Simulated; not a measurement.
Computed with an electronic-structure code, DFT PBE, scalar-relativistic, plane waves, PAW. Settings: cutoff 420 eV, Γ-centred meshes no coarser than 0.19 Å⁻¹ for metals and 0.3 Å⁻¹ for insulators (2π included), Gaussian smearing.

Temperature and zero-point effects are left out. Larger cells and other orderings weren't all tried, so the list isn't exhaustive. The k mesh leaves about 4 meV/atom of noise in metals. Spin–orbit coupling is left out. No run is spin-polarised.

19 distinct structures were compared, and only named types are asked about.

**Question.** Which is lower for Ta, the hcp or the simple hexagonal structure, and by how much?

**Answer.** The hcp structure, by 412 meV/atom. It takes 18.7 Å³/atom against 19.8.

**Question.** Which is lower for Ta, the simple hexagonal or the fcc structure, and by how much?

**Answer.** The fcc structure, by 453 meV/atom. It takes 18.8 Å³/atom against 19.8.

**Question.** Which is lower for Ta, the dhcp or the samarium (9R) structure, and by how much?

**Answer.** The dhcp structure, by 17 meV/atom. It takes 18.8 Å³/atom against 18.8.

Run times: 39 of the runs behind this (PBE cell relaxation) took 3 s to 6.6 min of wall time each (median 46 s), on 1 to 4 threads of various Arm Neoverse and Intel Xeon processors (where recorded). Some hosts were shared, so the times are rough. The program was a development build.
